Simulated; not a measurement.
# MgMnGe: the cost of one run

Program: an electronic-structure code. Level of theory: DFT, PAW plane waves, r2scan. These are calculated values, not measurements.

**1. The starting structure**

The structure is tetragonal, space group P4/nmm (No. 129). The conventional cell has a = 3.970 Å, b = 3.970 Å, c = 6.552 Å, α = 90.00°, β = 90.00°, γ = 90.00°. Around Mg (site symmetry 4mm) lie 5 Ge at 2.71 to 2.87 Å and 4 Mn at 2.97 Å. Around Mn (site symmetry -4m2) lie 4 Ge at 2.57 Å and 4 Mn at 2.81 Å. Ge (site symmetry 4mm) is surrounded by 4 Mn at 2.57 Å and 5 Mg at 2.71 to 2.87 Å.

Coordinates:

```
Mg Mn Ge
1.0
     3.97000    0.00000    0.00000
     0.00000    3.97000    0.00000
     0.00000    0.00000    6.55200
Mg Mn Ge
2 2 2
Direct
  0.50000 0.00000 0.16230
  0.00000 0.50000 0.83770
  0.00000 0.00000 0.50000
  0.50000 0.50000 0.50000
  0.50000 0.00000 0.74830
  0.00000 0.50000 0.25170
```

**2. A run**

The input, input.yaml:

```yaml
crystal:
  lattice:
    - [3.97, 0.0, 0.0]
    - [0.0, 3.97, 0.0]
    - [0.0, 0.0, 6.552]
  atoms:
    - { symbol: Mg, position: [0.5, 0.0, 0.1623] }
    - { symbol: Mg, position: [0.0, 0.5, 0.8377] }
    - { symbol: Mn, position: [0.0, 0.0, 0.5], spin: 4.5 }
    - { symbol: Mn, position: [0.5, 0.5, 0.5], spin: 4.5 }
    - { symbol: Ge, position: [0.5, 0.0, 0.7483] }
    - { symbol: Ge, position: [0.0, 0.5, 0.2517] }
  symmetry: { tolerance: 0.0003 }
hamiltonian:
  xc: r2scan
  pseudopotentials: { kind: paw, paw: { folder: soft_1 } }
basis:
  ecutwfc: 500
magnetization:
  spin_polarized: true
scf:
  occupations: { method: fermi_dirac, width: 0.05 }
kpoints:
  mp_grid: { grid: [8, 8, 5], shift: [0, 0, 0] }
output:
  forces: true
  stress: true
  eigenvalues: true
```

On the command line:

```console
dft run input.yaml --threads 2 --pin off --max-ram 5632MiB --backend cpu --events-out ev --progress --plain --runs-dir out
```

**Question.** How long does this run take on 2 threads of Intel Xeon Platinum 8488C (Sapphire Rapids), shared host, and how much memory does it need?

About 50 s, with a peak of 0.91 GiB.
